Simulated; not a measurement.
A crystal relaxed with r2SCAN+rVV10 has space group P4/nmm:1 (No. 129) and a = 4.247 Å, c = 8.768 Å.

```csv
atom,site,x,y,z
Sr,2c,0.5000,0.0000,0.1507
I,2c,0.5000,0.0000,0.6678
Xx,2a,0.5000,0.5000,0.0000
```

r2SCAN gives a direct gap of 5.01 eV at Γ. With HSE06 the gap is 5.53 eV and direct, at Γ. PBE gives a direct gap of 4.46 eV at Γ. Meshes: r2SCAN 6×6×4, HSE06 4×4×2, PBE 6×6×4. r2SCAN's ε∞ is 3.5 along x and y, 3.2 along z.

**Question.** Which element is Xx?
A. Cl
B. Br
C. F
D. H

**Answer.** C. Xx is F: SrIF (P4/nmm) from a database structure. Around Sr lie 4 F at 2.50 Å and 4 I at 3.40 Å; around I lie 4 Sr at 3.40 Å; around F lie 4 Sr at 2.50 Å.

(Simulation; spin polarisation is off.)

Spin-orbit coupling is left out, which matters wherever the heavy atoms make up the band edges.

The meshes of the hybrids are coarse, so their gaps aren't converged to the digits shown.

Timing: 8 timed runs behind this (inputs of 6 atoms) took 4 s to 2.1 min of wall time each (median 33 s), on 4 threads of Arm Neoverse V1. The hosts were shared, and the program was a development build.
